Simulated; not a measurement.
**Lattice dynamics at Γ of NaScO2 (R-3m)**

Perturbation theory with PBEsol on the PBEsol cell, ground state and force constants on an 8×8×8 mesh. (Simulation; spin polarisation is off.)

It is trigonal, R-3m (No. 166); a = 3.145 Å, c = 16.209 Å in the conventional setting, 11.57 Å³ an atom. Na is surrounded by 6 O at 2.42 Å; Sc is surrounded by 6 O at 2.12 Å; O is surrounded by 3 Sc at 2.12 Å and 3 Na at 2.42 Å.

```
Na Sc O
1.0
     1.57246    0.90786    5.40288
    -1.57246    0.90786    5.40288
     0.00000   -1.81572    5.40288
Na Sc O
1 1 2
Direct
  0.50000 0.50000 0.50000
  0.00000 0.00000 0.00000
  0.26553 0.26553 0.26553
  0.73447 0.73447 0.73447
```

Optical modes without the longitudinal term:
```tsv
ω (cm⁻¹)	degeneracy	IR intensity, summed over the level ((D/Å)²/amu)
165	2	0.01
271	1	5.59
295	2	59.25
382	2	0.00
491	1	6.81
528	1	0.00
```

The zone-centre optical frequencies run from 165 to 528 cm⁻¹, none imaginary (the rest of the zone wasn't tested). With the long-range field the highest mode reaches 641 cm⁻¹. Of the real levels 4 are infrared active, the strongest at 295 cm⁻¹.

The electronic dielectric tensor ε∞ is 4.21 along x and y, 3.15 along z. With the ions relaxed, ε⁰ is 19.9 along x and y, 7.9 along z. Born charges, averaged over directions: Na +1.11, Sc +3.49, O -2.30 e.

For comparison, on the r2SCAN cell the mean ε∞ is 3.56 with r2SCAN (ground state on 8×8×8; least gap 4.59 eV), 3.82 with PBE (ground state on 8×8×8; least gap 4.07 eV).

Timing: 8 timed runs behind this took 4.2 s to 2.9 min of wall time each (median 14 s), on 2 threads (processor not recorded). Among them: PBE band structure (4 atoms), 4.2 s; r2SCAN single point (4 atoms), 6.6 s; PBE relaxation (4 atoms), 10 s; PBEsol relaxation (4 atoms), 13 s; r2SCAN relaxation (4 atoms), 15 s; PBEsol phonon run, 2.2 min. This isn't a like-for-like benchmark. The program was a development build.
